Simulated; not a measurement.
# EuMn2P2: phonons with PBE

**Experimental background.**

“Magnetic phase crossover in strongly correlated EuMn2P2”, 2022, arxiv:2209.01707 reports, for a bulk crystal of EuMn2P2: band gap 0.2 eV (from transport).

The system is EuMn2P2.

```
Eu Mn P
1.0
     4.14300    0.00000    0.00000
    -2.07150    3.58794    0.00000
     0.00000    0.00000    7.03400
Eu Mn P
1 2 2
Direct
  0.00000 0.00000 0.00000
  0.66667 0.33333 0.38000
  0.33333 0.66667 0.62000
  0.66667 0.33333 0.74000
  0.33333 0.66667 0.26000
```

- Program: an electronic-structure code
- Task: phonons
- Functional: PBE
- Potentials or basis: built-in PAW
- Cutoff: 420 eV (not typed: the program's choice for these potentials)
- k mesh: 6 × 6 × 4
- Occupations: fermi-dirac, width 0.05 eV
- Spin: collinear spin, ferromagnetic start
- Starting moments: [7.0, 4.0, 4.0, 0.0, 0.0] μB

```yaml
Band_gap_on_the_k_mesh: none (metal or under the smearing width)
Net_moment: 13.79 μB per cell
Absolute_moment: 14.31 μB per cell
Site_moments: Eu +6.65; Mn +3.27; P -0.10 μB
Highest_phonon_frequency_at_Γ: 245 cm⁻¹
Most_unstable_mode: 76i cm⁻¹
```

Levels at points of the mesh, in eV from the Fermi level:
Spin up:
```
             k point  band 32  band 33  band 34  band 35  band 36  band 37  band 38  band 39  band 40  band 41
  (0.00, 0.00, 0.00)    -0.35    -0.17    -0.17     1.20     1.42     1.44     1.44     2.13     2.54     2.54
 (0.00, 0.00, -0.50)    -0.35    -0.31    -0.06    -0.06     0.91     0.91     2.20     2.66     2.66     2.92
 (0.00, -0.50, 0.00)    -0.39    -0.38    -0.36    -0.22    -0.20     0.06     1.93     3.84     3.96     4.74
(0.00, -0.50, -0.50)    -0.44    -0.39    -0.36    -0.36     0.41     0.76     1.35     3.21     3.28     4.01
 (-0.50, 0.00, 0.00)    -0.39    -0.38    -0.36    -0.22    -0.20     0.06     1.93     3.84     3.96     4.74
(-0.50, 0.00, -0.50)    -0.44    -0.39    -0.36    -0.36     0.41     0.76     1.35     3.21     3.28     4.01
```
Spin down:
```csv
k point,band 20,band 21,band 22,band 23,band 24,band 25
"(0.00, 0.00, 0.00)",-2.16,-0.11,-0.11,1.24,1.26,1.26
"(0.00, 0.00, -0.50)",-2.10,0.11,0.11,0.96,0.96,1.33
"(0.00, -0.50, 0.00)",-2.13,-0.55,-0.02,0.14,0.90,0.97
"(0.00, -0.50, -0.50)",-2.21,-0.09,-0.06,-0.03,0.54,1.15
"(-0.50, 0.00, 0.00)",-2.13,-0.55,-0.02,0.14,0.90,0.97
"(-0.50, 0.00, -0.50)",-2.21,-0.09,-0.06,-0.03,0.54,1.15
```

Phonon frequencies in cm⁻¹ (negative: imaginary):
```csv
q point,frequencies
"(0.000, 0.000, 0.000)",-76 -76 -52 0 0 0 99 99 118 177 177 201 235 235 245
```

Wall time 3.5 min on 2 threads of Arm Neoverse V1, with other jobs on the host, peak memory 1.4 GiB.

Measured gap of EuMn2P2: 0.2 eV (from transport; “Magnetic phase crossover in strongly correlated EuMn2P2”, 2022, arxiv:2209.01707). This calculation gives 0.00 eV (-0.20 eV). Spin-orbit coupling on Eu is left out. The value is that of PBE on a finite k mesh, which can miss the band edges, without temperature or zero-point motion. Semilocal functionals fall short of measured gaps as a rule. The run's magnetic order (collinear spin, ferromagnetic start) needn't be the measured crystal's.

Caveat: some modes are imaginary; spin-orbit coupling is left out, which moves the levels of the heavy elements; without U or exact exchange the f levels are misplaced, which can close gaps and shift moments and volumes; only a ferromagnetic start was run, and an antiferromagnetic order may lie lower in energy. The state reached can hang on the start; a lower one may exist.
